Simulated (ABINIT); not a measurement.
A calculation with ABINIT 10.8.3 (patched build) of MoP2 (native input, structure from a POSCAR):

run.abi

```
pp_dirpath "./"
pseudos "Mo.GGA_PBE-JTH.xml, P.GGA_PBE-JTH.xml"

structure "poscar:POSCAR"
natom 6
chkprim 0
chksymtnons 0
tolsym 1.0e-6

ecut 544.227725 eV
pawecutdg 40.0
pawxcdev 0

kptopt 1
ngkpt 9 9 6
nshiftk 1
shiftk 0.0 0.0 0.0

ixc 11

nband 29
occopt 3
tsmear 0.05 eV

nstep 100
tolvrs 1.0e-9

iomode 3
prtwf 0
prtden 0
prteig 0
prtebands 0
```

File POSCAR:

```
MoP2
1.0
    1.5816962839     -5.5984783355      0.0000000000
    1.5816962839      5.5984783355      0.0000000000
    0.0000000000      0.0000000000      4.9944228700
Mo P
2 4
Direct
    0.0935250400      0.9064749600      0.9990660400  Mo
    0.9064749600      0.0935250400      0.4990660400  Mo
    0.7003533300      0.2996466700      0.6957075300  P
    0.2996466700      0.7003533300      0.1957075300  P
    0.4308797000      0.5691203000      0.8802274400  P
    0.5691203000      0.4308797000      0.3802274400  P
```

Potentials or basis: JTH PAW PBE v2.0.

Command:

```console
$ abinit run.abi > log 2>&1
```

The cell is a database's computed one.

Q: Write the same calculation in another form: ASE script, structure from a POSCAR.

A: As run:

run.py

```python
import json, os
import numpy as np
from ase.units import GPa
from ase.calculators.abinit import Abinit, AbinitProfile
from ase.io import read

atoms = read('POSCAR')

profile = AbinitProfile(command='abinit', pp_paths=[os.path.abspath('pseudos')])
params = dict(
    pps='pawxml', xc='PBE',
    chksymtnons=0,
    tolsym=1e-06,
    ecut=544.2277,
    pawecutdg=1088.4554,
    pawxcdev=0,
    kptopt=1,
    ngkpt=[9, 9, 6],
    nshiftk=1,
    shiftk=[0.0, 0.0, 0.0],
    ixc=11,
    nband=29,
    occopt=3,
    tsmear=0.05,
    nstep=100,
    tolvrs=1e-09,
    prtwf=0,
    prtden=0,
)

atoms.calc = Abinit(profile=profile, directory='run', **params)
energy = atoms.get_potential_energy()
forces = atoms.get_forces()
stress = atoms.get_stress()
print(f'energy {energy:.6f} eV')
print('forces (eV/A)')
print(np.round(forces, 5))
print('stress (GPa, Voigt, tension positive)', np.round(stress / GPa, 4))
json.dump(dict(energy=energy, forces=forces.tolist(), stress=stress.tolist(), cell=atoms.cell.tolist(), frac=atoms.get_scaled_positions(wrap=False).tolist()), open('results.json', 'w'))
```

Contents of POSCAR:

```
MoP2
1.0
    1.5816962839     -5.5984783355      0.0000000000
    1.5816962839      5.5984783355      0.0000000000
    0.0000000000      0.0000000000      4.9944228700
Mo P
2 4
Direct
    0.0935250400      0.9064749600      0.9990660400
    0.9064749600      0.0935250400      0.4990660400
    0.7003533300      0.2996466700      0.6957075300
    0.2996466700      0.7003533300      0.1957075300
    0.4308797000      0.5691203000      0.8802274400
    0.5691203000      0.4308797000      0.3802274400
```

Potentials or basis: JTH PAW PBE v2.0.

Command:

```bash
$ python run.py
```

Both were run:

|  | native input, structure from a POSCAR | ASE script, structure from a POSCAR |
| --- | --- | --- |
| Pressure | 1.4 GPa | 1.4 GPa |
| Largest force | 0.324 eV/Å | 0.324 eV/Å |
| Band gap on the k mesh | none (metal or under the smearing width) | none (metal or under the smearing width) |
| Valence electrons inside the program's atomic spheres | Mo 11.36; P 1.58, 1.59 | Mo 11.36; P 1.58, 1.59 |

Keys that steer only the numerical path or the files written may differ.

Time and hardware: of two timed runs behind this (PBE single point; inputs of 6 atoms), the shorter needed 7 min of wall time and the longer 7.1 min, on one thread of Arm Neoverse V1. The hosts were shared with other jobs, which can slow a run.
